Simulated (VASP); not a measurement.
Write the native input for VASP 6.6.1 that does the following.

```
Task                   : single point
Functional             : LDA
Potentials or basis    : VASP PAW LDA potentials, release 64 (Rb_sv, Cl)
Cutoff                 : 520 eV
k mesh                 : 6 × 6 × 6
Occupations            : fermi-dirac, width 0.02 eV
Spin                   : no spin polarisation
Dipole correction      : no
Further INCAR settings : ALGO = Fast; EDIFF = 1e-06; NBANDS = 15
```

The structure of RbCl lies in POSCAR:

```
RbCl
1.0
    0.0000000000      3.2740000000      3.2740000000
    3.2740000000      0.0000000000      3.2740000000
    3.2740000000      3.2740000000      0.0000000000
Rb Cl
1 1
Direct
    0.0000023210     -0.0035954128      0.0127401055
    0.4995640790      0.4967716328      0.5140194345
```

The cell isn't the ideal one: atoms shaken by about 0.1 Å, then relaxed in the fixed cell.

The input as run:

INCAR

```
SYSTEM = RbCl
ALGO     = Fast           ! electronic algorithm
EDIFF    = 1E-6           ! SCF threshold, eV
ENCUT    = 520            ! plane-wave cutoff, eV
GGA      = CA             ! functional
ISIF     = 2              ! what is computed and relaxed
ISMEAR   = -1             ! smearing method
LASPH    = .True.         ! aspherical terms in the spheres
LCHARG   = .False.        ! write CHGCAR
LREAL    = .False.        ! projectors in reciprocal space
LWAVE    = .False.        ! write WAVECAR
NBANDS   = 15             ! bands
NELM     = 100            ! most SCF steps
PREC     = Accurate       ! precision mode
SIGMA    = 0.02           ! smearing width, eV
```

KPOINTS

```
k-points
0
Gamma
  6 6 6
  0 0 0
```

Potentials or basis: VASP PAW LDA potentials, release 64 (Rb_sv, Cl).

Run with:

```sh
$ cat potpaw_LDA.64/Rb_sv/POTCAR potpaw_LDA.64/Cl/POTCAR > POTCAR
$ mpirun -np 1 vasp_std > vasp.out
```

It gave:

```
Pressure               : -1.4 GPa
Largest force          : 0.007 eV/Å
Band gap on the k mesh : 4.60 eV, direct
```

Run time: 86 s on 1 thread of Intel(R) Xeon(R) Platinum 8488C (Sapphire Rapids) (shared host), peak memory 0.24 GiB.
